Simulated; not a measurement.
Ta2Si: strain energy, fitted

Ta2Si, I4/mcm, a = 6.193 Å, c = 5.083 Å. The structure is a Materials Project entry; whether it is the stable form wasn't checked. The program: PBE, PAW, 420 eV, Γ-centred 6×6×8 mesh on 12 atoms, Gaussian smearing 0.10 eV; no spin polarisation. Series: biaxial strain in the a-b plane, c and atoms relaxed; x is the strain in per cent. y is the free energy over the unstrained cell, V0 = 16.242 Å³/atom.

| x (%) | y (meV/atom) |
| --- | --- |
| -2.0 | 13.65 |
| -1.0 | 3.20 |
| 0.0 | 0.00 |
| 1.0 | 3.65 |
| 2.0 | ? |

Problem. Fit y = c2 x² + c3 x³ to the other rows, turn c2 into a modulus, and predict the missing energy.

Solution. Least squares on the rows shown. y = 3.510 x² + 0.05427 x³. In eV per unit strain² c2 is 35.10; M is the biaxial modulus (E = M V0 ε²): 35.10 × 160.2 / (16.242) = 346 GPa. At x = 2.0 the fit asked for gives 14.47 meV/atom. The run gave 14.76 meV/atom, so the fit is 0.29 meV/atom too low, within twice the rms miss on the fitted rows (0.16 meV/atom). The form still works here, 33 % of the fitted range beyond its end.

Spin–orbit coupling is left out, which can shift energies with elements as heavy as these.

Wall times with 12 atoms in the input, where recorded: PBE single point, 48 s on one thread of Intel Xeon at 2.7 GHz; PBE cell relaxation (4 runs), 4.5 to 5.1 min each on one thread of AMD EPYC 7R43 (Zen 3). The times give a sense of scale, and aren't a controlled comparison. The hosts were shared, so the times are rough. The program was a development build.
